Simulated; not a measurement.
The system is Al3Cu2.

```
CELL_PARAMETERS angstrom
4.09195 0.00000 0.00000
-2.04598 3.54373 0.00000
0.00000 0.00000 4.99278
ATOMIC_POSITIONS crystal
Cu 0.66667 0.33333 0.16049
Cu 0.33333 0.66667 0.83951
Al 0.66667 0.33333 0.65007
Al 0.33333 0.66667 0.34993
Al 0.00000 0.00000 0.00000
```

The cell comes from a database or a generator and needn't be the stable form of this composition.

* Program: an electronic-structure code
* Task: relaxation of cell and atoms
* Functional: RPBE
* Potentials or basis: built-in PAW
* Cutoff: 420 eV (not typed: the program's choice for these potentials)
* k mesh: 8 × 8 × 6
* Occupations: fermi-dirac, width 0.05 eV
* Spin: no spin polarisation

At the start: volume 14.48 Å³/atom.

Q: Where does the relaxation end?

A: It ends after 5 steps and the volume is 15.37 Å³/atom (+6.1 %); space group P-3m1 (No. 164, to 0.05 Å).

Step by step:
| step | energy change (eV) | largest force (eV/Å) | volume (Å³) |
| --- | --- | --- | --- |
| 1 | 0.0000 | 0.1244 | 72.40 |
| 2 | -0.0750 | 0.0596 | 75.21 |
| 3 | -0.0854 | 0.0096 | 76.68 |
| 4 | -0.0855 | 0.0092 | 76.84 |
| 5 | -0.0878 | 0.0093 | 76.84 |

Final structure:
```
Cu Al
1.0
     4.17892    0.00000    0.00000
    -2.08946    3.61905    0.00000
     0.00000    0.00000    5.08081
Cu Al
2 3
Direct
  0.66667 0.33333 0.15972
  0.33333 0.66667 0.84028
  0.66667 0.33333 0.64802
  0.33333 0.66667 0.35198
  0.00000 0.00000 0.00000
```

Caveat: the plane-wave basis is chosen anew once the cell has moved, so the energies of steps on either side of that aren't comparable; the PAW data sets come from PBE, with cores solved anew for the run's functional, which leaves a small shift of forces and pressure.

Time and hardware: the RPBE cell relaxation behind this (5 atoms in its input) needed 25 s on 2 threads of Arm Neoverse V1, with a peak memory of 0.41 GiB. Launch command: `dft run input.yaml --threads 2 --pin off --max-ram 5632MiB --backend cpu --events-out ev --progress --plain --runs-dir out`. The host was shared with other jobs. The program was a development build.
